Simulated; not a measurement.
# TiPbO3: response to strain

TiPbO3 is deformed so: zz strain of -2 %. What stress and forces result, by LAPW, PAW and all-electron datasets made for the crystal?

Method: DFT PBEsol, scalar-relativistic.

### 1 The structure to begin with

The structure is tetragonal, space group P4mm (No. 99). Conventional cell: a = 3.899 Å, b = 3.899 Å, c = 4.150 Å, α = 90.00°, β = 90.00°, γ = 90.00°. Around Ti (site symmetry 4mm) lie 5 O at 1.76 to 1.98 Å. Around Pb (site symmetry 4mm) lie 8 O at 2.52 to 2.80 Å. Around O (site symmetry 4mm) lie 1 Ti at 1.76 Å. Around O (site symmetry 2mm) lie 2 Ti at 1.98 Å and 2 Pb at 2.52 Å.

As a file:

```cif
data_structure
_symmetry_space_group_name_H-M 'P 1'
_symmetry_Int_Tables_number 1
_cell_length_a 3.8992
_cell_length_b 3.8992
_cell_length_c 4.1499
_cell_angle_alpha 90.000
_cell_angle_beta 90.000
_cell_angle_gamma 90.000
_cell_volume 63.09
loop_
_atom_site_label
_atom_site_type_symbol
_atom_site_fract_x
_atom_site_fract_y
_atom_site_fract_z
_atom_site_occupancy
Ti1 Ti 0.50000 0.50000 0.53820 1
Pb1 Pb 0.00000 0.00000 0.00000 1
O1 O 0.50000 0.50000 0.11300 1
O2 O 0.50000 0.00000 0.61500 1
O3 O 0.00000 0.50000 0.61500 1
```

Atoms are numbered in the order of the input: Ti1, Pb2, O3, O4, O5.

### 2 After the deformation

Space group P4mm before, P4mm after.

### 3 LAPW, all electrons

File input.yaml:

```yaml
crystal:
  lattice:
    - [3.8992, 0.0, 0.0]
    - [0.0, 3.8992, 0.0]
    - [0.0, 0.0, 4.066902]
  atoms:
    - { symbol: Ti, position: [0.5, 0.5, 0.5382] }
    - { symbol: Pb, position: [0.0, 0.0, 0.0] }
    - { symbol: O, position: [0.5, 0.5, 0.113] }
    - { symbol: O, position: [0.5, 0.0, 0.615] }
    - { symbol: O, position: [0.0, 0.5, 0.615] }
kpoints:
  mp_grid: { grid: [9, 9, 8] }
  band_path:
    path:
      - [0.0, 0.0, 0.0]
      - [0.0, 0.5, 0.0]
      - [0.5, 0.5, 0.0]
      - [0.0, 0.0, 0.0]
      - [0.0, 0.0, 0.5]
      - [0.0, 0.5, 0.5]
      - [0.5, 0.5, 0.5]
      - [0.0, 0.0, 0.5]
      - [0.0, 0.5, 0.0]
    npoints: 5
scf:
  occupations: { method: fermi_dirac, width: 0.03 }
hamiltonian:
  xc: pbesol
  pseudopotentials: { kind: all_electron, lapw: { basis_error: 0.0005 } }
output:
  forces: true
  stress: true
  eigenvalues: true
```

Run with:

```console
dft run input.yaml --threads 2 --pin off --max-ram 8192MiB --backend cpu --events-out ev --progress --plain --runs-dir out
```

Log:

```text
LAPW: plane waves up to 12.091 Å⁻¹, error target 5.0e-4 eV per atom; small_component_spin mean_spin; O in spheres of 0.807 Å, 8 of its electrons in bands, Dirac shells []; Ti in spheres of 0.922 Å, 20 of its electrons in bands, Dirac shells []; Pb in spheres of 1.051 Å, 52 of its electrons in bands, Dirac shells []
Engine: dft
Pseudopotentials: kind: all_electron
Pseudopotential: Ti, LAPW, valence charge 20, Koelling and Harmon's equation, gaussian nucleus
Pseudopotential: Pb, LAPW, valence charge 52, Koelling and Harmon's equation, gaussian nucleus
Pseudopotential: O, LAPW, valence charge 8, Koelling and Harmon's equation, gaussian nucleus
Functional definition: PBEsol
  exchange = pbesol_x
  correlation = pbesol_c
Crystal: 5 atoms, lattice volume = 61.832 Å³
Basis set: ecut = 556.9777288939337 eV, 1847 PW (Γ), exchange–correlation at level 2
Bands: 58, of which v1, the nominal top of the filled ones, is band 48 counted from 1 (47 counted from 0)
Symmetry: 8 space group operations
Space group: P4mm (ITA 99), of the structure as read, at distance tolerance 4.0e-5 Å
k-points: 75 of 648 (time reversal used)
Non-local potential: Ti, projectors of the file, none
Non-local potential: Pb, projectors of the file, none
Non-local potential: O, projectors of the file, none
Initial density: superposition of atomic densities (chi_scale 0.1, normalization cell, long waves kept (reshape's long-wave potential 0.00 eV rms))
Initial wavefunctions: plane waves of lowest kinetic energy (no species holds an atomic orbital)
Functional: x = pbesol(κ = 0.804, μ = 0.12345679012345678), c = pbesol(β = 0.046)
iter 1 solved again at ethr=1.68e-2 eV; its pass at ethr=1.00e-1 eV (dr2=1.62e1 eV) is discarded
SCF iter   1: F=—  HF=-597258.516926 eV  |F-HF|=—  |Δ(HF+E_count)|=         —  Δρ=1.50e-1  dr2=1.61e1  ethr=1.68e-2  ⟨swp⟩=2.0  Hψ=27196  notcnv=0
preconditioner: auto → Resta (q_TF=auto, 2.936 Å⁻¹)  ε∞=4.0  [insulator: Δε(μ)=3.748 eV  Ē_g=16.264 eV  σ=0.030 eV  W_gap=1.00  n_scr=26 (ndim 8)  ℏωp=28.3 eV  f_vac=0.003  D(μ)=0.00/eV (n_scr^D=0)  ε∞_Penn≈4.0]
SCF iter   2: F=—  HF=-597254.102443 eV  |F-HF|=—  |Δ(HF+E_count)|=    4.41e0  Δρ=8.23e-2  dr2=6.26e0  ethr=1.68e-2  ⟨swp⟩=3.0  Hψ=12546  notcnv=0
SCF iter   3: F=—  HF=-597252.786925 eV  |F-HF|=—  |Δ(HF+E_count)|=    1.32e0  Δρ=4.57e-2  dr2=1.67e0  ethr=6.52e-3  ⟨swp⟩=3.0  Hψ=12869  notcnv=0
SCF iter   4: F=—  HF=-597252.391454 eV  |F-HF|=—  |Δ(HF+E_count)|=         —  Δρ=1.66e-2  dr2=2.81e-1  ethr=1.74e-3  ⟨swp⟩=2.0  Hψ=12753  notcnv=0
the basis was enlarged: its passes take 485.1 KiB over the memory plan, 2 of 2 planned eigensolver slots
SCF iter   5: F=—  HF=-597252.337410 eV  |F-HF|=—  |Δ(HF+E_count)|=   5.40e-2  Δρ=9.73e-3  dr2=7.80e-2  ethr=2.93e-4  ⟨swp⟩=3.0  Hψ=13706  notcnv=0
SCF iter   6: F=—  HF=-597252.317203 eV  |F-HF|=—  |Δ(HF+E_count)|=   2.02e-2  Δρ=5.27e-3  dr2=2.15e-2  ethr=8.12e-5  ⟨swp⟩=2.0  Hψ=13497  notcnv=0
iter 7 solved again at ethr=1.08e-6 eV; its pass at ethr=2.24e-5 eV (dr2=1.04e-3 eV) is discarded
SCF iter   7: F=—  HF=-597252.312350 eV  |F-HF|=—  |Δ(HF+E_count)|=   4.85e-3  Δρ=1.13e-3  dr2=1.04e-3  ethr=1.08e-6  ⟨swp⟩=2.0  Hψ=22267  notcnv=0
SCF iter   8: F=—  HF=-597252.312198 eV  |F-HF|=—  |Δ(HF+E_count)|=   1.52e-4  Δρ=5.97e-4  dr2=2.98e-4  ethr=1.08e-6  ⟨swp⟩=2.0  Hψ=12750  notcnv=0
SCF iter   9: F=—  HF=-597252.312112 eV  |F-HF|=—  |Δ(HF+E_count)|=   8.66e-5  Δρ=3.07e-4  dr2=7.67e-5  ethr=3.11e-7  ⟨swp⟩=2.0  Hψ=12750  notcnv=0
SCF iter  10: F=—  HF=-597252.312093 eV  |F-HF|=—  |Δ(HF+E_count)|=   1.87e-5  Δρ=9.94e-5  dr2=8.63e-6  ethr=7.98e-8  ⟨swp⟩=2.0  Hψ=12750  notcnv=0
SCF iter  11: F=-597252.312091 eV  HF=-597252.312091 eV  |F-HF|=6.69e-8  |Δ(HF+E_count)|=   1.74e-6  Δρ=8.30e-6  dr2=5.02e-8  ethr=8.99e-9  ⟨swp⟩=2.0  Hψ=12750  notcnv=0
SCF 1 converged in 11 iterations: F = -597252.312091 eV  dr2 = 5.02e-8
NSCF: frozen V_eff on 41 k-points
SCF converged after 11 iterations
Free energy (F): -597252.312091 eV
Harris-Foulkes:  -597252.312091 eV  (|F-HF|=6.69e-8)
Internal energy: -597252.312091 eV  (E = F + TS)
E sigma→0 (E₀):  -597252.312091 eV
Fermi energy:    13.849416 eV
--- Per-component energies (eV) ---
  E_band       = -16408.468507
  E_kinetic    = 684281.089436
  E_xc         = -12227.644058
  E_electrostatic = -1269305.757469  (all electrons and nuclei)
  E_smearing   = -0.000000  (= −TS)
  E_closure    = 0.000000  (closes the sum)
  E_atoms      = -597213.592402  (free atoms, spherical and without spin; not in F)
  Σ components = -597252.312091   (vs F -597252.312091, Δ=0.00e0)
  Basis errors (estimates in eV, not in F): energy 2.7e-4 per atom: plane waves 2.5e-4 (1.5e-4 summed), levels above the bands 2.7e-160, relativity 3.0e-8, radial functions 2.4e-5, core shells 4.4e-7; eigenvalues (radial functions only) 6.0e-6; not estimated: angular momenta, meshes, grids; target (lapw.basis_error) 5.0e-4; muffin-tin radii O 0.807 Å, Ti 0.922 Å, Pb 1.051 Å
--- Forces (eV/Å), atoms counted from 1 ---
  atom   1  Ti    -0.00000000     0.00000000     0.79131875
  atom   2  Pb     0.00000000     0.00000000     0.03811067
  atom   3  O     -0.00000000     0.00000000    -0.94650173
  atom   4  O      0.00000000     0.00000000     0.05852860
  atom   5  O     -0.00000000     0.00000000     0.05852860
  max |Σ_I F_I| component: 1.51e-5 eV/Å
--- Stress (GPa, compression-positive) ---
        0.853322       0.000000       0.000000
        0.000000       0.853322       0.000000
        0.000000       0.000000       6.442986
  P = ⅓ Tr σ = 2.7165 GPa (27.165 kbar)
--- Band table (eV; the first three rows and the last of 75) ---
  k-point 0: bands = ["-625.5275", "-625.5275", "-625.5225", "-517.4537", "-489.9781", "-489.8357", "-489.8357", "-425.0657", "-425.0657", "-425.0329", "-382.4477", "-382.4470", "-382.4439", "-382.4426", "-382.4426", "-125.0579", "-114.0953", "-114.0953", "-114.0912", "-114.0911", "-114.0907", "-114.0907", "-114.0906", "-66.8590", "-66.8590", "-66.8586", "-43.3573", "-19.9105", "-19.7238", "-19.7238", "-5.1272", "-4.0426", "-3.8419", "-2.3982", "-2.3982", "-2.3671", "-2.3026", "-2.1346", "6.9426", "8.9277", "8.9277", "9.4863", "10.6541", "10.6541", "11.1511", "11.2034", "11.5915", "11.5915", "14.7925", "15.9072", "15.9072", "17.3055", "17.7946", "19.4165", "20.7787", "20.7787", "22.6231", "23.6265"]
  k-point 1: bands = ["-625.5275", "-625.5275", "-625.5225", "-517.4537", "-489.9781", "-489.8357", "-489.8357", "-425.0657", "-425.0657", "-425.0329", "-382.4477", "-382.4470", "-382.4439", "-382.4426", "-382.4426", "-125.0579", "-114.0953", "-114.0953", "-114.0912", "-114.0911", "-114.0907", "-114.0907", "-114.0906", "-66.8590", "-66.8590", "-66.8586", "-43.3572", "-19.9172", "-19.7236", "-19.7236", "-5.0700", "-4.0273", "-3.8239", "-2.4029", "-2.4029", "-2.3667", "-2.2977", "-2.1535", "6.6583", "8.9379", "8.9379", "9.6798", "10.5925", "10.5925", "11.0996", "11.1235", "11.6256", "11.6256", "14.7924", "16.0467", "16.0467", "17.3078", "18.1111", "18.7926", "20.6131", "20.6131", "22.8191", "23.9846"]
  k-point 2: bands = ["-625.5275", "-625.5275", "-625.5225", "-517.4537", "-489.9781", "-489.8357", "-489.8357", "-425.0657", "-425.0657", "-425.0329", "-382.4477", "-382.4470", "-382.4439", "-382.4426", "-382.4426", "-125.0579", "-114.0953", "-114.0953", "-114.0912", "-114.0911", "-114.0907", "-114.0907", "-114.0906", "-66.8590", "-66.8590", "-66.8586", "-43.3569", "-19.9333", "-19.7230", "-19.7230", "-4.9271", "-3.9892", "-3.7816", "-2.4143", "-2.4143", "-2.3657", "-2.2858", "-2.2004", "6.1417", "8.9543", "8.9543", "9.5203", "10.4787", "10.4787", "11.0587", "11.4616", "11.6906", "11.6906", "14.7922", "16.3866", "16.3866", "17.3128", "17.4888", "18.8420", "20.2278", "20.2278", "23.3351", "24.6304"]
  k-point 74: bands = ["-625.5275", "-625.5275", "-625.5225", "-517.4537", "-489.9781", "-489.8357", "-489.8357", "-425.0657", "-425.0657", "-425.0329", "-382.4477", "-382.4470", "-382.4439", "-382.4426", "-382.4426", "-125.0579", "-114.0953", "-114.0953", "-114.0912", "-114.0911", "-114.0907", "-114.0907", "-114.0906", "-66.8592", "-66.8592", "-66.8586", "-43.3534", "-19.9482", "-19.7884", "-19.7884", "-3.9775", "-3.9557", "-3.7574", "-2.3298", "-2.3281", "-2.1079", "-1.9537", "-1.9427", "5.9698", "7.5257", "7.6016", "8.0324", "8.8037", "8.8345", "9.0442", "12.2211", "12.2422", "12.3757", "16.6098", "16.6405", "16.7723", "19.5237", "19.7100", "19.8126", "20.0799", "20.2957", "24.0112", "24.0750"]
```

Wall time 4.5 min (2 threads of Arm Neoverse V1, shared host); peak memory 1.1 GiB.


### 4 PAW on the default files

File input.yaml:

```yaml
crystal:
  lattice:
    - [3.8992, 0.0, 0.0]
    - [0.0, 3.8992, 0.0]
    - [0.0, 0.0, 4.066902]
  atoms:
    - { symbol: Ti, position: [0.5, 0.5, 0.5382] }
    - { symbol: Pb, position: [0.0, 0.0, 0.0] }
    - { symbol: O, position: [0.5, 0.5, 0.113] }
    - { symbol: O, position: [0.5, 0.0, 0.615] }
    - { symbol: O, position: [0.0, 0.5, 0.615] }
kpoints:
  mp_grid: { grid: [9, 9, 8] }
scf:
  occupations: { method: fermi_dirac, width: 0.03 }
hamiltonian:
  xc: pbesol
  pseudopotentials: { kind: paw }
output:
  forces: true
  stress: true
  eigenvalues: true
  efg: { contact_densities: true }
```

Run with:

```console
dft run input.yaml --threads 2 --pin off --max-ram 8192MiB --backend cpu --events-out ev --progress --plain --runs-dir out
```

Log:

```text
Pb: output.efg is read without spin–orbit coupling, which moves field gradients at and beside such atoms by some per cent and up to a factor of two; PAW files take it under magnetization.noncollinear and magnetization.spin_orbit
[... 1 set-up line as earlier in the session ...]
Pseudopotentials: kind: paw
Pseudopotential: Ti, paw, valence charge 12, recommended cutoff 420 eV (normal)
Pseudopotential: Pb, paw, valence charge 14, recommended cutoff 420 eV (normal)
Pseudopotential: O, paw, valence charge 6, recommended cutoff 420 eV (normal)
[... 3 set-up lines as earlier in the session ...]
Crystal: 5 atoms, lattice volume = 61.832 Å³
Basis set: ecut = 420 eV, 1229 PW (Γ), exchange–correlation on 54×54×60 points (8 copies of the dense FFT grid, shifted against one another)
Bands: 27, of which v1, the nominal top of the filled ones, is band 22 counted from 1 (21 counted from 0)
[... 2 set-up lines as earlier in the session ...]
k-points: 75 of 648 (time reversal used)
Non-local potential: Ti, projectors of the file, l = 0: 3, l = 1: 2, l = 2: 3, l = 3: 1
Non-local potential: Pb, projectors of the file, l = 0: 2, l = 1: 2, l = 2: 2, l = 3: 2
Non-local potential: O, projectors of the file, l = 0: 2, l = 1: 2, l = 2: 1
PAW form: soft (Blöchl's): semilocal exchange-correlation on the pseudo side does not see the compensation charge
PAW frozen core: Ti, regenerated for the run's functional, and the local potential with it (the file was generated under x = pbe(κ = 0.804, μ = 0.2195149727645171), c = pbe(β = 0.06672455060314922))
PAW frozen core: Pb, regenerated for the run's functional, and the local potential with it (the file was generated under x = pbe(κ = 0.804, μ = 0.2195149727645171), c = pbe(β = 0.06672455060314922))
PAW frozen core: O, regenerated for the run's functional, and the local potential with it (the file was generated under x = pbe(κ = 0.804, μ = 0.2195149727645171), c = pbe(β = 0.06672455060314922))
PAW one-centre angular grid: Ti, 590 points (default); XC on 64 Gauss nodes
PAW one-centre angular grid: Pb, 590 points (default); XC on 64 Gauss nodes
PAW one-centre angular grid: O, 110 points (default); XC on 64 Gauss nodes
Initial density: superposition of atomic densities (neutral atoms: chi_scale 0, normalization atom), corrected by the library's trained network
Initial wavefunctions: pseudopotential atomic-orbital guess
[... 1 set-up line as earlier in the session ...]
SCF iter   1: F=—  HF=-15915.600220 eV  |F-HF|=—  |Δ(HF+E_count)|=         —  Δρ=1.79e-2  dr2=1.67e-1  ethr=1.77e-3  ⟨swp⟩=6.8  Hψ=9844  notcnv=0
preconditioner: auto → Resta (q_TF=auto, 2.578 Å⁻¹)  ε∞=5.9  [insulator: Δε(μ)=1.771 eV  Ē_g=12.783 eV  σ=0.030 eV  W_gap=1.00  n_scr=18 (ndim 8)  ℏωp=28.3 eV  f_vac=0.000  D(μ)=0.00/eV (n_scr^D=0)  ε∞_Penn≈5.9]
SCF iter   2: F=—  HF=-15915.563608 eV  |F-HF|=—  |Δ(HF+E_count)|=   3.66e-2  Δρ=4.42e-3  dr2=1.30e-2  ethr=3.80e-4  ⟨swp⟩=2.3  Hψ=3431  notcnv=0  defer=75
SCF iter   3: F=—  HF=-15915.561074 eV  |F-HF|=—  |Δ(HF+E_count)|=   2.53e-3  Δρ=1.17e-3  dr2=6.21e-4  ethr=2.95e-5  ⟨swp⟩=2.0  Hψ=2912  notcnv=0
automatic band count: iteration 3 solves 26 bands in place of 27: the levels show a gap, and the empty bands left out lie too high to hold charge; the band table lists the bands solved (type scf.n_extra_bands for more)
SCF iter   4: F=—  HF=-15915.561025 eV  |F-HF|=—  |Δ(HF+E_count)|=   4.84e-5  Δρ=1.38e-4  dr2=8.59e-6  ethr=1.41e-6  ⟨swp⟩=2.0  Hψ=2614  notcnv=0
SCF iter   5: F=—  HF=-15915.561027 eV  |F-HF|=—  |Δ(HF+E_count)|=   1.27e-6  Δρ=3.17e-5  dr2=8.26e-7  ethr=1.95e-8  ⟨swp⟩=2.0  Hψ=2757  notcnv=0
SCF iter   6: F=-15915.561027 eV  HF=-15915.561027 eV  |F-HF|=2.22e-8  |Δ(HF+E_count)|=   9.34e-8  Δρ=9.75e-6  dr2=6.02e-8  ethr=2.27e-10  ⟨swp⟩=7.0  Hψ=9007  notcnv=0
SCF 1 converged in 6 iterations: F = -15915.561027 eV  dr2 = 6.02e-8
SCF converged after 6 iterations
Free energy (F): -15915.561027 eV
Harris-Foulkes:  -15915.561027 eV  (|F-HF|=2.22e-8)
Internal energy: -15915.561027 eV  (E = F + TS)
E sigma→0 (E₀):  -15915.561027 eV
Fermi energy:    11.405233 eV
--- Per-component energies (eV) ---
  E_band       = -165.236467
  E_kinetic    = 1085.938828
  E_local      = -2648.201901  (includes V_loc(G=0)·N_el)
  E_nonlocal   = 501.797892
  E_hartree    = 1018.716376
  E_xc         = -537.483423
  E_vxc        = -538.716393  (∫ρ·V_xc dr)
  E_paw        = -11729.481672  (= ΣΔE_a)
  E_vpaw       = -603.499308  (= ΣTr[D̂ρ^β])
  E_aug_tail   = 0.007474  (compensation charges beyond the density's cutoff)
  E_ewald      = -3607.161965
  E_core_change = 0.307365  (= ΣΔE_core)
  E_smearing   = -0.000000  (= −TS)
  E_closure    = 0.000000  (closes the sum)
  Σ components = -15915.561027   (vs F -15915.561027, Δ=0.00e0)
--- Forces (eV/Å), atoms counted from 1 ---
  atom   1  Ti    -0.00000000     0.00000000     0.80844811
  atom   2  Pb    -0.00000000     0.00000000     0.03674617
  atom   3  O     -0.00000000     0.00000000    -0.96248072
  atom   4  O     -0.00000000     0.00000000     0.05855650
  atom   5  O      0.00000000     0.00000000     0.05855650
  max |Σ_I F_I| component: 1.73e-4 eV/Å
--- Stress (GPa, compression-positive) ---
        0.844469       0.000000       0.000000
        0.000000       0.844469       0.000000
        0.000000       0.000000       6.505644
  P = ⅓ Tr σ = 2.7315 GPa (27.315 kbar)
--- PAW observables at the nuclei: V_zz in 10²¹ V/m², potentials from the cell's mean, atoms counted from 1 ---
  atom   1  Ti V_zz =    +0.133951   η = 0.0000   by run symmetry: allowed
            electrostatic potential = -2530.873021 V   contact ρ = 56646.354758 e/Å³
  atom   2  Pb V_zz =    -4.951218   η = 0.0000   by run symmetry: allowed
            electrostatic potential = -17481.173018 V   contact ρ = 16512078.658354 e/Å³
  atom   3  O  V_zz =    -1.398340   η = 0.0000   by run symmetry: allowed
            electrostatic potential = -627.700858 V   contact ρ = 2145.607158 e/Å³
  atom   4  O  V_zz =    -1.285052   η = 0.5565   by run symmetry: allowed
            electrostatic potential = -627.741383 V   contact ρ = 2144.438856 e/Å³
  atom   5  O  V_zz =    -1.285052   η = 0.5565   by run symmetry: allowed
            electrostatic potential = -627.741383 V   contact ρ = 2144.438856 e/Å³
--- Band table (eV; the first three rows and the last of 75) ---
  k-point 0: bands = ["-45.7999", "-22.3527", "-22.1646", "-22.1646", "-7.5735", "-6.4860", "-6.2861", "-4.8346", "-4.8346", "-4.8035", "-4.7399", "-4.5721", "4.4960", "6.4827", "6.4827", "7.0425", "8.2089", "8.2089", "8.7051", "8.7596", "9.1460", "9.1460", "12.3508", "13.4634", "13.4634", "14.8640"]
  k-point 1: bands = ["-45.7998", "-22.3593", "-22.1643", "-22.1643", "-7.5163", "-6.4708", "-6.2681", "-4.8393", "-4.8393", "-4.8031", "-4.7350", "-4.5909", "4.2120", "6.4930", "6.4930", "7.2355", "8.1473", "8.1473", "8.6556", "8.6780", "9.1800", "9.1800", "12.3507", "13.6025", "13.6025", "14.8662"]
  k-point 2: bands = ["-45.7995", "-22.3751", "-22.1637", "-22.1637", "-7.3735", "-6.4328", "-6.2258", "-4.8507", "-4.8507", "-4.8021", "-4.7231", "-4.6377", "3.6958", "6.5096", "6.5096", "7.0769", "8.0334", "8.0334", "8.6134", "9.0158", "9.2450", "9.2450", "12.3505", "13.9415", "13.9415", "14.8712"]
  k-point 74: bands = ["-45.7964", "-22.3898", "-22.2282", "-22.2282", "-6.4211", "-6.3993", "-6.2007", "-4.7664", "-4.7643", "-4.5455", "-4.3916", "-4.3806", "3.5241", "5.0810", "5.1568", "5.5912", "6.3595", "6.3898", "6.5995", "9.7746", "9.7960", "9.9288", "14.1633", "14.1940", "14.3253", "17.0787"]
```

It took 9 s on 2 threads of Arm Neoverse V1, shared host; peak memory 0.51 GiB.

This run gives: pressure 2.73 GPa; gap on the k mesh 1.87 eV; largest force 0.962 eV/Å; Vzz Ti1 0.13 (η = 0.00), Pb2 -4.95 (η = 0.00), O3 -1.40 (η = 0.00), O4 -1.29 (η = 0.56) (10²¹ V/m²).

[end of part 1 of 2]
